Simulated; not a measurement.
Clean, relaxed (111) surface of Al, space group Fm-3m (No. 225) (top face towards +c; atoms held fixed, by place in the list: 1, 2, 3, 4, 5, 6, 7, 8):

```
CELL_PARAMETERS angstrom
5.63242 0.00000 0.00000
-2.81621 4.87782 0.00000
0.00000 0.00000 23.89828
ATOMIC_POSITIONS crystal
Al 0.33333 0.16667 0.35567
Al 0.33333 0.66667 0.35567
Al 0.83333 0.16667 0.35567
Al 0.83333 0.66667 0.35567
Al 0.66667 0.33333 0.45189
Al 0.66667 0.83333 0.45189
Al 0.16667 0.33333 0.45189
Al 0.16667 0.83333 0.45189
Al 0.00000 0.50000 0.54755
Al 0.00000 0.00000 0.54755
Al 0.50000 0.50000 0.54755
Al 0.50000 0.00000 0.54755
Al 0.33333 0.66667 0.64503
Al 0.33333 0.16667 0.64503
Al 0.83333 0.66667 0.64503
Al 0.83333 0.16667 0.64503
```

Computed with DFT PBE+D3(BJ), scalar-relativistic, plane waves, PAW. Settings: cutoff 420 eV, Γ-centred mesh 6×6×1 on the computed 16-atom cell, Gaussian smearing of 0.10 eV; no spin polarisation. A dipole correction removes the field between periodic images along c.

SiF$_{3}$ is put at the bridge (Al-Al) at (0.08, 0.17) site, one adsorbate per 27.5 Å², and relaxed. E_ads counts from the clean slab and the free adsorbate (spin-polarised where it has unpaired electrons); negative means bound. Heights count from the highest slab atom after relaxation. Bonded neighbours lie within 1.25 times the sum of covalent radii (1.35 for H) and, on that scale, within 12 % of the closest. With the adsorbate the cell is lengthened along c to keep the vacuum.

(1) How strongly does it bind, and where does its anchoring atom end?

(2) How high does its anchoring atom sit over the highest slab atom, and what is the shortest contact with the surface?

(3) The clean face has a work function of 4.06 eV. How does the adsorbate change it?

(4) Does the adsorbate stay in one piece?

Each end is the local minimum or symmetric point that its start leads to. The slab is only 6.9 Å thick, so the energies aren't converged with thickness.

Spin polarisation was left out, and a magnetic state may lie lower.

Results:

(1) -2.15 eV; at (0.98, 0.17), 1 bonded neighbour (Al).

(2) 2.32 Å; F–Al 2.12 Å.

(3) By +1.59 eV.

(4) Yes.

Wall time of the runs, where recorded: PBE+D3(BJ) cell relaxation, 2.6 s on 2 threads; PBE+D3(BJ) relaxation (5 runs, 4 to 20 atoms), 33 s to 11 min each on 1 to 4 threads. They ran on various Intel Xeon processors (where recorded). Launch command of the longest: `dft run input.yaml --threads 4 --pin off --max-ram 10240MiB --backend cpu --events-out ev --progress --plain --runs-dir out`. Each time covers all that its run computed. Some hosts were shared with other jobs. The program was a development build.
